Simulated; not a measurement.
P2W under changes of volume

One of the cells (14.601 Å³/atom); the others are scaled copies at fixed shape and fractional positions:

```
W P
1.0
     4.25000   -1.58400    0.00000
     4.25000    1.58400    0.00000
    -3.66134    0.00000    6.50659
W P
2 4
Direct
  0.15820 0.15820 0.70650
  0.84180 0.84180 0.29350
  0.40120 0.40120 0.60320
  0.59880 0.59880 0.39680
  0.86200 0.86200 0.97590
  0.13800 0.13800 0.02410
```

```yaml
Program: an electronic-structure code
Functional: PBEsol
Potentials_or_basis: all-electron LAPW, scalar-relativistic
Cutoff: 273 eV (chosen from the basis error)
Basis_error_allowed: 0.001 eV/atom
k_mesh: 9 × 9 × 4
Occupations: fermi-dirac, width 0.05 eV
Spin: no spin polarisation
```

```csv
volume (Å³/atom),energy over the lowest point (meV/atom),pressure (GPa),largest force (eV/Å)
13.725,24.81,12.2,0.446
14.017,7.73,6.8,0.319
14.309,0.00,1.9,0.217
14.601,0.65,-2.5,0.162
14.893,?,?,?
15.185,23.72,-9.9,0.251
15.477,44.66,-13.0,0.333
```

What does the run at 14.893 Å³/atom give?

Energy over the lowest point 8.81 meV/atom; pressure -6.4 GPa; largest force 0.183 eV/Å.

Worked out: A Birch-Murnaghan fit of order 3 (a polynomial in V^(-2/3)) to the other rows has its minimum at 14.43 Å³/atom with B0 = V·E''(V) = 217 GPa and B' = 4.4 at fixed shape and positions, which overstates the stiffness. It gives 8.82 meV/atom at 14.893 Å³/atom, against the run's 8.81, and -dE/dV = -6.4 GPa, against -6.4.

Energies are extrapolated to zero smearing.

The runs don't all hold the same shells in valence.

Timing: 7 timed runs behind this (PBEsol single point; inputs of 6 atoms) took 95 s to 2.3 min of wall time each (median 1.8 min), on 4 threads of Intel Xeon at 2.5 GHz (Skylake/Cascade Lake). Launch command: `dft run input.yaml --threads 4 --pin off --max-ram 12288MiB --backend cpu --events-out ev --progress --plain --runs-dir out`. The hosts were shared with other jobs. The program was a development build.
